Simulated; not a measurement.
## NaGaGe2O6: field gradients at two levels of theory

Cell: a refined structure from the COD, its atoms then relaxed with PBE in this cell.

Space group C2/c (No. 15); a = 9.9279, b = 8.8550, c = 5.4680 Å, β = 107.54°.

| site | Wyckoff | site symmetry | x | y | z |
| --- | --- | --- | --- | --- | --- |
| Na | 4e | 2 | 0.5000 | 0.8050 | 0.7500 |
| Ga | 4e | 2 | 0.5000 | 0.4058 | 0.7500 |
| Ge | 8f | 1 | 0.2893 | 0.0965 | 0.7262 |
| O9 | 8f | 1 | 0.3571 | 0.2760 | 0.8152 |
| O13 | 8f | 1 | 0.1029 | 0.0826 | 0.6279 |
| O17 | 8f | 1 | 0.3659 | 0.0188 | 0.5013 |

One atom of each set is listed; the run and its k-mesh use a cell of 20 atoms with edges of 6.65, 6.65, 5.47 Å.

First run. Method: Kohn–Sham DFT, PBE, plane waves and PAW, scalar-relativistic, 420 eV cutoff, Γ-centred 3×3×4 k-points, Fermi–Dirac smearing 0.02 eV.

```json
{"site": "Na", "V_zz (10²¹ V/m²)": "1.03", "η": "0.58"}
{"site": "Ga", "V_zz (10²¹ V/m²)": "1.42", "η": "0.91"}
{"site": "Ge", "V_zz (10²¹ V/m²)": "-6.01", "η": "0.46"}
{"site": "O9", "V_zz (10²¹ V/m²)": "11.63", "η": "0.31"}
{"site": "O13", "V_zz (10²¹ V/m²)": "8.94", "η": "0.92"}
{"site": "O17", "V_zz (10²¹ V/m²)": "11.34", "η": "0.59"}
```

Second run. The same atoms and settings, except that the functional is r2SCAN and the cutoff is 500 eV.

Problem. Given the first result, estimate the second.

Solution. 

```json
{"site": "Na", "V_zz": "1.07", "η": "0.57", "change of V_zz": "+0.04"}
{"site": "Ga", "V_zz": "1.45", "η": "0.98", "change of V_zz": "+0.03"}
{"site": "Ge", "V_zz": "-6.22", "η": "0.48", "change of V_zz": "-0.21"}
{"site": "O9", "V_zz": "11.54", "η": "0.32", "change of V_zz": "-0.09"}
{"site": "O13", "V_zz": "8.98", "η": "0.91", "change of V_zz": "+0.04"}
{"site": "O17", "V_zz": "11.33", "η": "0.60", "change of V_zz": "-0.01"}
```

The largest change of V_zz is on Ge, from -6.01 to -6.22. In per cent, |V_zz| changes by +4 on Na, +2 on Ga, +3 on Ge, -1 to +1 on O (all sites that start above 0.5).

For the first run: At this cell the principal stresses reach 5 GPa in size with PBE, which can matter for small gradients.
For the second run: The largest force is 0.5 eV/Å, so the atoms aren't at the calculated equilibrium and relaxing them would move these values.

Run times: of two timed runs behind this (inputs of 20 atoms), the shorter needed 85 s of wall time and the longer 3 min, on one thread of Arm Neoverse V1. Launch command: `dft run input.yaml --threads 1 --pin off --max-ram 3072MiB --backend cpu --events-out ev --progress --plain --runs-dir out`. The hosts were shared with other jobs. The program was a development build.
